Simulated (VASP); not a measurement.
# Ga2AsP (R3m) in VASP: a series of runs, part 2 of 2

VASP 6.6.1. Earlier steps stand in the parts before.

**5. Single point, PBEsol**

INCAR

```
PREC = Accurate ; ENCUT = 400
EDIFF = 1E-6 ; ISMEAR = 0
SIGMA = 0.1 ; LREAL = False
LASPH = True ; NELM = 100
ALGO = Normal ; ISIF = 2
LWAVE = False ; LCHARG = False
GGA = PS ; ADDGRID = False
```

KPOINTS

```
regular mesh
0
Gamma
  3 3 3
```

POSCAR

```
Ga2AsP
1.0
    1.9651094380      1.1345564630      6.4172648725
   -1.9651094380      1.1345564630      6.4172648725
    0.0000000000     -2.2691129260      6.4172648725
As Ga P
1 2 1
Direct
    0.8750665300      0.8750665300      0.8750665300
    0.4975089600      0.4975089600      0.4975089600
    0.0024443000      0.0024443000      0.0024443000
    0.3749802200      0.3749802200      0.3749802200
```

Potentials or basis: VASP PAW PBE potentials, release 64 (As, Ga_d, P).

On the command line:

```sh
$ cat potpaw_PBE.64/As/POTCAR potpaw_PBE.64/Ga_d/POTCAR potpaw_PBE.64/P/POTCAR > POTCAR
$ mpirun -np 1 vasp_std > vasp.out
```

OUTCAR:

```text
PREC = Accurate
   ENCUT = 400
   EDIFF = 1E-6
   ISMEAR = 0
   LREAL = False
   LASPH = True
   NELM = 100
   ISIF = 2
   GGA = PS

 Found      6 irreducible k-points:

 Following reciprocal coordinates:
            Coordinates               Weight
  0.000000  0.000000  0.000000      1.000000
  0.333333  0.000000  0.000000      6.000000
  0.333333  0.333333  0.000000      6.000000
 -0.333333  0.333333  0.000000      6.000000
  0.333333  0.333333  0.333333      2.000000
 -0.333333  0.333333  0.333333      6.000000
   k-points           NKPTS =      6   k-points in BZ     NKDIM =      6   number of bands    NBANDS=     22
   number of dos      NEDOS =    301   number of ions     NIONS =      4
   total plane-waves  NPLWV = 110592
   dimension x,y,z NGX =    48 NGY =   48 NGZ =   48
   dimension x,y,z NGXF=    96 NGYF=   96 NGZF=   96
   ions per type =               1   2   1
   NGX,Y,Z   is equivalent  to a cutoff of  11.72, 11.72, 11.72 a.u.
   NGXF,Y,Z  is equivalent  to a cutoff of  23.45, 23.45, 23.45 a.u.
 SYSTEM =  unknown system
   PREC   = accura    normal or accurate (medium, high low for compatibility)
   ISTART =      0    job   : 0-new  1-cont  2-samecut
   ICHARG =      2    charge: 1-file 2-atom 10-const
[... 57 lines left out ...]

 val. band max:        4.2946813469   @ k =   0.0000   0.0000   0.0000
 cond. band min:       5.2006540365   @ k =   0.0000   0.0000   0.0000
 fundamental gap:      0.9059726897
 Fermi energy:         4.7586722731

 k-point     1 :       0.0000    0.0000    0.0000
  band No.  band energies     occupation
      1     -10.6449      2.00000
      2     -10.5739      2.00000
      3     -10.5739      2.00000
      4     -10.5080      2.00000
      5     -10.5080      2.00000
      6     -10.4885      2.00000
[... 139 lines left out ...]
     21       6.9991      0.00000
     22       8.9145      0.00000

------------------------ aborting loop because EDIFF is reached ----------------------------------------

  FORCE on cell =-STRESS in cart. coord.  units (eV):
  Direction    XX          YY          ZZ          XY          YZ          ZX
  --------------------------------------------------------------------------------------
  -------------------------------------------------------------------------------------
  Total        0.6463160      0.6463160     -1.1003653      0.0000000     -0.0000000      0.0000000
  in kB       12.0626128     12.0626128    -20.5368298      0.0000000     -0.0000000      0.0000000
  external PRESSURE =       1.1961319 kB  Pullay stress =       0.0000000 kB

 VOLUME and BASIS-vectors are now :
 -----------------------------------------------------------------------------
  energy-cutoff  :      400.00
  volume of cell :       85.84
      direct lattice vectors                 reciprocal lattice vectors
     1.965109438  1.134556463  6.417264872     0.254438756  0.146900284  0.051943209
    -1.965109438  1.134556463  6.417264872    -0.254438756  0.146900284  0.051943209
     0.000000000 -2.269112926  6.417264872     0.000000000 -0.293800568  0.051943209

 POSITION                                       TOTAL-FORCE (eV/Angst)
 -----------------------------------------------------------------------------------
      0.00000      0.00000     16.84660         0.000000      0.000000      0.070164
      0.00000      0.00000      9.57794         0.000000      0.000000     -0.072152
      0.00000      0.00000      0.04706         0.000000      0.000000     -0.037217
      0.00000      0.00000      7.21904         0.000000      0.000000      0.039206
 -----------------------------------------------------------------------------------
    total drift:                                0.000000     -0.000000     -0.000004

  FREE ENERGIE OF THE ION-ELECTRON SYSTEM (eV)
  ---------------------------------------------------
  free  energy   TOTEN  =       -18.3930731670 eV

  energy  without entropy=      -18.3930731670  energy(sigma->0) =      -18.39307317
```

OSZICAR:

```text
N       E                     dE             d eps       ncg     rms          rms(c)
DAV:   1     0.213046176686E+03    0.21305E+03   -0.15652E+04   264   0.201E+03
DAV:   2     0.451881028012E+01   -0.20853E+03   -0.20326E+03   288   0.428E+02
DAV:   3    -0.182356186000E+02   -0.22754E+02   -0.22505E+02   324   0.119E+02
DAV:   4    -0.189462258511E+02   -0.71061E+00   -0.70994E+00   334   0.225E+01
DAV:   5    -0.189589062981E+02   -0.12680E-01   -0.12675E-01   350   0.261E+00    0.512E+00
DAV:   6    -0.184714481414E+02    0.48746E+00   -0.95015E-01   366   0.162E+01    0.302E+00
DAV:   7    -0.183952880825E+02    0.76160E-01   -0.39832E-01   326   0.429E+00    0.114E+00
DAV:   8    -0.183929845376E+02    0.23035E-02   -0.67572E-02   338   0.361E+00    0.207E-01
DAV:   9    -0.183929000289E+02    0.84509E-04   -0.83565E-03   384   0.169E+00    0.931E-02
DAV:  10    -0.183929544149E+02   -0.54386E-04   -0.92010E-04   342   0.408E-01    0.438E-02
DAV:  11    -0.183930736160E+02   -0.11920E-03   -0.22113E-04   378   0.992E-02    0.165E-02
DAV:  12    -0.183930695565E+02    0.40595E-05   -0.21082E-05   344   0.518E-02    0.992E-03
DAV:  13    -0.183930730734E+02   -0.35169E-05   -0.65947E-06   270   0.179E-02    0.195E-03
DAV:  14    -0.183930731670E+02   -0.93616E-07   -0.53966E-07   228   0.762E-03
   1 F= -.18393073E+02 E0= -.18393073E+02  d E =-.872577E-11
```

stdout:

```text
POSCAR found type information on POSCAR AsGaP
 POSCAR found :  3 types and       4 ions
 scaLAPACK will be used
 -----------------------------------------------------------------------------
|                                                                             |
|                                                                             |
|     You enforced a specific xc type in the INCAR file but a different       |
|     I HOPE YOU KNOW WHAT YOU ARE DOING!                                     |
|                                                                             |
 -----------------------------------------------------------------------------

 LDA part: xc-table for (Slater+PW92), standard interpolation
 POSCAR, INCAR and KPOINTS ok, starting setup
 FFT: planning ... GRIDC
 FFT: planning ... GRID_SOFT
 FFT: planning ... GRID
 WAVECAR not read
 entering main loop
```

Wall time 16 s (1 thread of Intel Xeon 6975P-C (Granite Rapids), shared host); peak memory 0.31 GiB.

These settings aren't checked as converged: the numbers below hold their error.

What came out:

```yaml
Free_energy: -18.3931 eV
Pressure: 0.1 GPa
Largest_force: 0.072 eV/Å
Band_gap_on_the_k_mesh: 0.91 eV, direct
```

Caveat: the k mesh is coarse (spacing up to 0.62 Å⁻¹), so the values aren't converged; the PAW data sets were made with another functional, which shifts forces and pressure a little; an odd mesh through Γ misses points on the zone boundary, where band edges often lie.

**6. Single point, PBEsol**

INCAR is that of step 5.

KPOINTS is that of step 5.

POSCAR

```
Ga2AsP
1.0
    1.9651094380      1.1345564630      6.4172648725
   -1.9651094380      1.1345564630      6.4172648725
    0.0000000000     -2.2691129260      6.4172648725
As Ga P
1 2 1
Direct
    0.8878140000      0.8587490000      0.8719230000
    0.5139120000      0.4620610000      0.5269520000
    0.0102050000      0.0016220000      0.0001780000
    0.3712030000      0.3707640000      0.3937200000
```

Potentials or basis: VASP PAW PBE potentials, release 64 (As, Ga_d, P).

On the command line:

```sh
$ cat potpaw_PBE.64/As/POTCAR potpaw_PBE.64/Ga_d/POTCAR potpaw_PBE.64/P/POTCAR > POTCAR
$ mpirun -np 1 vasp_std > vasp.out
```

It took 28 s on 1 thread of Intel Xeon 6975P-C (Granite Rapids), shared host; peak memory 0.31 GiB.

These settings aren't checked as converged: the numbers below hold their error.

Results:

```yaml
Free_energy: -18.2550 eV
Pressure: 0.7 GPa
Largest_force: 1.581 eV/Å
Band_gap_on_the_k_mesh: 0.92 eV, direct
```

Caveat: the k mesh is coarse (spacing up to 0.62 Å⁻¹), so the values aren't converged; the PAW data sets were made with another functional, which shifts forces and pressure a little; an odd mesh through Γ misses points on the zone boundary, where band edges often lie.
